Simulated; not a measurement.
**Rb2O: what symmetry allows forces and stress to be**

```xyz
3
Lattice="0.0000 3.3154 3.3154 3.2480 0.0674 3.2480 3.3154 3.3154 0.0000" Properties=species:S:1:pos:R:3 pbc="T T T"
Rb    1.7083    1.6071    1.7083
Rb    4.8552    5.0912    4.8552
O     0.0000    0.0000    0.0000
```

Computed with DFT PBE, scalar-relativistic, plane waves, PAW.

Cutoff 420 eV; k points 8×8×8 on the computed 3-atom cell (Γ-centred); Gaussian smearing, width 0.02 eV; no spin polarisation.

This distorted cell has space group R-3m, with 12 operations.

Problem. Without a calculation: in which directions can each atom feel a force?

Solution. A force must be left unchanged by every operation that keeps its atom in place, so it lies in the space that those operations leave fixed. Atoms that the group maps onto each other feel forces of one size.
```tsv
atom	site symmetry	operations at the site	equivalent to atom	allowed force (Cartesian)
Rb1	3m	6	1	along (-0.58, 0.58, -0.58)
Rb2	3m	6	1	along (-0.58, 0.58, -0.58)
O3	-3m	12	3	none
```

That leaves 1 independent force component of 9. A relaxation in this cell that keeps the symmetry moves the atoms in these directions alone.

Problem. And the stress tensor?

Solution. It must be invariant under the point group, which leaves 2 independent components: xx = yy, xx = zz, yy = zz, yz = xy. Further linear relations between components hold in this frame.

Problem. Do the computed values obey this?

Solution. Yes. Forces (eV/Å):
```
Rb1 -0.375  0.375 -0.375
Rb2  0.375 -0.375  0.375
O3   0.000  0.000  0.000
```

Stress (GPa, compression positive, xx yy zz yz xz xy): 4.87 4.87 4.87 -0.57 0.57 -0.57. The program imposes the same operations on density, forces and stress, so this confirms the analysis and is no independent test of the calculation.

Run time: the PBE single point behind this (3 atoms in its input) took 2.7 s on one thread (processor not recorded). The program was a development build.
